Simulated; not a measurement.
The system is MoS2.

```
CELL_PARAMETERS angstrom
1.58000 0.91221 6.15000
-1.58000 0.91221 6.15000
0.00000 -1.82443 6.15000
ATOMIC_POSITIONS crystal
Mo 0.00000 0.00000 0.00000
S 0.41700 0.41700 0.41700
S 0.25000 0.25000 0.25000
```

Measurements of this composition are mostly on another form, of space group No. 194.

Base run:

| Quantity | Value |
| --- | --- |
| Program | unnamed code |
| Functional | PBEsol |
| Potentials or basis | all-electron LAPW, scalar-relativistic |
| Cutoff | 246 eV |
| Density cutoff | 983 eV |
| Basis error allowed | 0.002 eV/atom |
| k mesh | 10 × 10 × 10 |
| Occupations | fermi-dirac, width 0.05 eV |
| Spin | no spin polarisation |

Its results: band gap on the k mesh 0.91 eV, indirect (least direct gap 1.96 eV); pressure 0.4 GPa; largest force 0.260 eV/Å.

Task: After a change of settings the same cell gave: band gap on the k mesh 0.88 eV, indirect (least direct gap 1.96 eV); pressure -2.4 GPa; largest force 0.086 eV/Å. Which change was it?
A. basis error allowed from 0.002 eV/atom to 0.001 eV/atom
B. functional from PBEsol to LDA
C. functional from PBEsol to r2SCAN
D. functional from PBEsol to PBE

Result: B.

LDA binds more tightly than PBEsol, so the same cell stands under less pressure.

Not every run made on this cell is shown here.

Wall time of the runs with 3 atoms in the input: LDA band structure, 50 s; PBEsol single point, 50 s; PBEsol band structure, 51 s; PBE band structure, 51 s; r2SCAN band structure, 55 s. They ran on 2 threads of AMD EPYC 7R43 (Zen 3) or Arm Neoverse V2. The times give a sense of scale, and aren't a controlled comparison. The hosts were shared with other jobs. The program was a development build.
